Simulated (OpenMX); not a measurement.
# BAs (P1) in OpenMX: relaxation of the atoms with LDA

Aim: the relaxation of the atoms of BAs with LDA.

Program: OpenMX 3.8.5. These are calculated values, not measurements. Logs are shortened: lines on timing, memory, paths and dates and some standing lists are left out, and cuts for length are marked.

## (1) The cell of the first run

The typed cell holds 2 atoms: a = 3.378 Å, b = 3.378 Å, c = 3.378 Å, α = 60.00°, β = 60.00°, γ = 60.00°.

## (2) Relaxation of the atoms, LDA (atoms moved at random, drawn with an rms of 0.1 Å)

The input, run.py:

```python
from ase import Atoms
from ase.calculators.openmx import OpenMX
from ase.optimize import BFGS

atoms = Atoms(['As', 'B'],
              cell=[[0.0, 2.3885, 2.3885], [2.3885, 0.0, 2.3885], [2.3885, 2.3885, 0.0]],
              scaled_positions=[[0.750621, 0.755511, 0.772211], [-0.001855, -0.005321, 0.006513]],
              pbc=True)

def calculator():
    omx = OpenMX(
        label='BAs',
        command='openmx',
        nohup=True,
        xc='LDA',
        kpts=(8, 8, 8),
        system_currentdirectory='./',
        data_path='./DFT_DATA13',
        level_of_fileout=0,
        definition_of_atomic_species=[['As', 'As7.0-s3p2d1', 'As_CA13'], ['B', 'B7.0-s2p2', 'B_CA13']],
        atoms_speciesandcoordinates_unit='Ang',
        atoms_speciesandcoordinates=[['1', 'As', '0', '0', '0', 7.5, 7.5], ['2', 'B', '0', '0', '0', 1.5, 1.5]],
        scf_spinpolarization='off',
        scf_electronictemperature=580.226,
        scf_energycutoff=500.0,
        scf_maxiter=100,
        scf_eigenvaluesolver='band',
        scf_mixing_type='rmm-diisk',
        scf_init_mixing_weight=0.05,
        scf_min_mixing_weight=0.001,
        scf_max_mixing_weight=0.3,
        scf_mixing_history=25,
        scf_mixing_startpulay=8,
        scf_criterion=1e-08,
    )
    return omx

atoms.calc = calculator()
opt = BFGS(atoms, trajectory='opt.traj')
done = opt.run(fmax=0.02, steps=18)
print('converged', done)
print('cell', atoms.cell.cellpar().round(5))
print('forces_eV_A', atoms.get_forces().round(6).tolist())
print('energy_eV', round(atoms.get_potential_energy(), 6))
```

Potentials or basis: OpenMX 2013 LDA set, As7.0-s3p2d1, B7.0-s2p2, grid cutoff 500 Ry.

Run with:

```console
$ python run.py > run.log
```

The program printed:

```text
Required cutoff energy (Ryd) for 3D-grids = 500.0000
      Used cutoff energy (Ryd) for 3D-grids = 470.8882, 470.8882, 470.8882
  Num. of grids of a-, b-, and c-axes = 36, 36, 36

  Num.Grid1.    36
  Num.Grid2.    36
  Num.Grid3.    36

  Cell_Volume =    183.908685326283 (Bohr^3)
  GridVol     =      0.003941801383 (Bohr^3)
  Cell vectors (bohr) of the grid cell (gtv)
    gtv_a =  0.000000000000,  0.125378070103,  0.125378070103
    gtv_b =  0.125378070103,  0.000000000000,  0.125378070103
    gtv_c =  0.125378070103,  0.125378070103,  0.000000000000
    |gtv_a| =  0.177311367164
    |gtv_b| =  0.177311367164
    |gtv_c| =  0.177311367164

***********************************************************

***********************************************************
                  SCF history at MD= 1
***********************************************************

   SCF=   1  NormRD=  1.000000000000  Uele= -18.748018557563
   SCF=   2  NormRD=  0.931165006415  Uele= -18.769551661425
   SCF=   3  NormRD=  0.433299809350  Uele= -18.873133374454
   SCF=   4  NormRD=  0.262808869994  Uele= -18.872181949446
   SCF=   5  NormRD=  0.177232339901  Uele= -18.850021642933
   SCF=   6  NormRD=  0.122690600434  Uele= -18.829061060298
   SCF=   7  NormRD=  0.085425778684  Uele= -18.813609315258
   SCF=   8  NormRD=  0.059590661385  Uele= -18.803181361536
   SCF=   9  NormRD=  0.002403316417  Uele= -18.782841535213
   SCF=  10  NormRD=  0.001219056224  Uele= -18.785476444696
   SCF=  11  NormRD=  0.000061121482  Uele= -18.785144281896
   SCF=  12  NormRD=  0.000001886007  Uele= -18.785127065193
   SCF=  13  NormRD=  0.000000342202  Uele= -18.785124382092
   SCF=  14  NormRD=  0.000000030011  Uele= -18.785124749998
   SCF=  15  NormRD=  0.000000006542  Uele= -18.785124776931
   SCF=  16  NormRD=  0.000000000244  Uele= -18.785124784114

***********************************************************
        Total energy (Hartree) at MD = 1
***********************************************************

  Uele.        -18.785124784114

  Ukin.        103.765887524156
  UH0.       -1067.363763728063
  UH1.           0.015558091790
  Una.        -105.402949322156
  Unl.           1.067223300831
  Uxc0.         -9.057644193314
  Uxc1.         -9.057644193314
  Ucore.       977.047125911913
  Uhub.          0.000000000000
  Ucs.           0.000000000000
  Uzs.           0.000000000000
  Uzo.           0.000000000000
  Uef.           0.000000000000
  UvdW           0.000000000000
  Utot.       -108.986206608156

  Note:
[... 19 lines left out ...]
  (see also PRB 72, 045121(2005) for the energy contributions)

  Chemical potential (Hartree)      -0.157470703125

***********************************************************
           Eigenvalues (Hartree) of SCF KS-eq.
***********************************************************

   Chemical Potential (Hatree) =  -0.15747070312500
   Number of States            =  18.00000000000000
   Eigenvalues
              Up-spin           Down-spin

   kloop=0
   k1=  -0.43750 k2=  -0.43750 k3=  -0.43750

    1   -1.52179731835980  -1.52179731835980
    2   -1.52179702038431  -1.52179702038431
    3   -1.52120751004155  -1.52120751004155
    4   -1.52042556687106  -1.52042556687106
    5   -1.52042517460094  -1.52042517460094
    6   -0.67718911826986  -0.67718911826986
    7   -0.51555615766322  -0.51555615766322
    8   -0.26935070359677  -0.26935070359677
    9   -0.26931421615928  -0.26931421615928
   10   -0.06682310436286  -0.06682310436286
   11    0.01185156380376   0.01185156380376
   12    0.01192566680899   0.01192566680899
   13    0.19328848217825   0.19328848217825
   14    0.36734937183441   0.36734937183441
   15    0.56596759839562   0.56596759839562
   [... 7 higher levels ...]

   kloop=1
   k1=  -0.43750 k2=  -0.43750 k3=  -0.31250

    1   -1.52178251922043  -1.52178251922043
    2   -1.52164358358252  -1.52164358358252
    3   -1.52121612229743  -1.52121612229743
    4   -1.52062162881770  -1.52062162881770
    5   -1.52033613214931  -1.52033613214931
    6   -0.68180674132084  -0.68180674132084
    7   -0.48884068474158  -0.48884068474158
    8   -0.30457958379963  -0.30457958379963
    9   -0.29108283828131  -0.29108283828131
   10   -0.04027216611861  -0.04027216611861
   11    0.01306300664264   0.01306300664264
   12    0.05556022442114   0.05556022442114
   13    0.16751931384225   0.16751931384225
   14    0.34383023504922   0.34383023504922
   15    0.58755381415023   0.58755381415023
   [... 7 higher levels ...]

   [... 253 further k-points ...]

   kloop=255
   k1=  -0.06250 k2=   0.43750 k3=   0.43750

    1   -1.52170055472413  -1.52170055472413
    2   -1.52111598348951  -1.52111598348951
    3   -1.52106236648441  -1.52106236648441
    4   -1.52104542728574  -1.52104542728574
    5   -1.51975394033019  -1.51975394033019
    6   -0.62591699680555  -0.62591699680555
    7   -0.50886927244222  -0.50886927244222
    8   -0.36474567533260  -0.36474567533260
    9   -0.35474191956106  -0.35474191956106
   10   -0.09272163909267  -0.09272163909267
   11   -0.04793845294466  -0.04793845294466
   12    0.22253364528825   0.22253364528825
   13    0.22618686197901   0.22618686197901
   14    0.30323139617972   0.30323139617972
   15    0.70992699906272   0.70992699906272
   [... 7 higher levels ...]

***********************************************************
                   Mulliken populations
***********************************************************

  Total spin moment (muB)   0.000000000

                    Up spin      Down spin     Sum           Diff
      1   As      7.631695277  7.631695277  15.263390553   0.000000000
      2    B      1.368304723  1.368304723   2.736609447   0.000000000

 Sum of MulP: up   =     9.00000 down          =     9.00000
              total=    18.00000 ideal(neutral)=    18.00000

  Decomposed Mulliken populations

    1   As          Up spin      Down spin     Sum           Diff
            multiple
  s           0    0.882110206  0.882110206   1.764220412   0.000000000
   sum over m      0.882110206  0.882110206   1.764220412   0.000000000
  s           1    0.006048516  0.006048516   0.012097031   0.000000000
   sum over m      0.006048516  0.006048516   0.012097031   0.000000000
  s           2    0.004205513  0.004205513   0.008411026   0.000000000
   sum over m      0.004205513  0.004205513   0.008411026   0.000000000
   sum over m+mul  0.892364235  0.892364235   1.784728469   0.000000000
  px          0    0.576731130  0.576731130   1.153462259   0.000000000
  py          0    0.576731083  0.576731083   1.153462166   0.000000000
  pz          0    0.576731108  0.576731108   1.153462217   0.000000000
   sum over m      1.730193321  1.730193321   3.460386642   0.000000000
  px          1    0.003706933  0.003706933   0.007413866   0.000000000
  py          1    0.003707002  0.003707002   0.007414005   0.000000000
  pz          1    0.003707008  0.003707008   0.007414017   0.000000000
   sum over m      0.011120944  0.011120944   0.022241888   0.000000000
   sum over m+mul  1.741314265  1.741314265   3.482628530   0.000000000
  d3z^2-r^2   0    0.999749888  0.999749888   1.999499776   0.000000000
  dx^2-y^2    0    0.999749888  0.999749888   1.999499776   0.000000000
  dxy         0    0.999505667  0.999505667   1.999011334   0.000000000
  dxz         0    0.999505667  0.999505667   1.999011334   0.000000000
  dyz         0    0.999505667  0.999505667   1.999011333   0.000000000
   sum over m      4.998016777  4.998016777   9.996033554   0.000000000
   sum over m+mul  4.998016777  4.998016777   9.996033554   0.000000000

    2    B          Up spin      Down spin     Sum           Diff
            multiple
  s           0    0.383110802  0.383110802   0.766221605   0.000000000
   sum over m      0.383110802  0.383110802   0.766221605   0.000000000
  s           1   -0.010044433 -0.010044433  -0.020088867   0.000000000
   sum over m     -0.010044433 -0.010044433  -0.020088867   0.000000000
   sum over m+mul  0.373066369  0.373066369   0.746132738   0.000000000
  px          0    0.354522148  0.354522148   0.709044296   0.000000000
  py          0    0.354522327  0.354522327   0.709044654   0.000000000
  pz          0    0.354522484  0.354522484   0.709044968   0.000000000
   sum over m      1.063566959  1.063566959   2.127133918   0.000000000
  px          1   -0.022776252 -0.022776252  -0.045552504   0.000000000
  py          1   -0.022776170 -0.022776170  -0.045552339   0.000000000
  pz          1   -0.022776183 -0.022776183  -0.045552366   0.000000000
   sum over m     -0.068328604 -0.068328604  -0.136657209   0.000000000
   sum over m+mul  0.995238354  0.995238354   1.990476709   0.000000000

***********************************************************
       xyz-coordinates (Ang) and forces (Hartree/Bohr)
***********************************************************

<coordinates.forces
  2
    1    As     3.61709   3.61559   3.58151  -0.000006431697 -0.000003852807  0.000007134399
    2     B     0.03449   0.03302  -0.00095  -0.000022005546 -0.000030561302 -0.000067653865
coordinates.forces>

***********************************************************
       Fractional coordinates of the final structure
***********************************************************

     1     As     0.74942723613639   0.75005552701307   0.76432260405102
     2      B     0.99949212313995   0.00010973896435   0.01433074864882
```

Wall time 5.1 min (1 thread of Arm Neoverse V1, shared host); peak memory 0.63 GiB.

Results:

```
Free energy                  : -2965.6658 eV
Energy gained by relaxing    : 32.1 meV/atom
Ionic steps                  : 5
Largest force after relaxing : 0.004 eV/Å
Mulliken charges             : As -0.26; B +0.26 e
```

Forces in eV/Å, atoms in the order of the input:
```
As   0.000  0.000  0.000
B   -0.001 -0.002 -0.003
```

Step by step:
| step | energy change (eV) | largest force (eV/Å) |
| --- | --- | --- |
| 1 | 0.0000 | 1.5898 |
| 2 | -0.0511 | 0.6933 |
| 3 | -0.0641 | 0.0996 |
| 4 | -0.0642 | 0.0232 |
| 5 | -0.0642 | 0.0040 |

Final structure:
```
As B
1.0
     0.00000    2.38850    2.38850
     2.38850    0.00000    2.38850
     2.38850    2.38850    0.00000
As B
1 1
Direct
  0.74943 0.75006 0.76432
  0.99949 0.00011 0.01433
```

Levels at points of the mesh, in eV from the valence-band top:
```csv
k point,band 5,band 6,band 7,band 8,band 9,band 10,band 11,band 12,band 13,band 14
"(-0.44, -0.44, -0.44)",-35.81,-12.86,-8.46,-1.76,-1.76,3.75,5.89,5.89,10.83,15.56
```

Caveat: Mulliken charges move with the basis; the shifted mesh misses Γ and other band edges, so no gap is listed; the basis of atomic orbitals isn't converged, which shifts pressures, moduli and gaps.
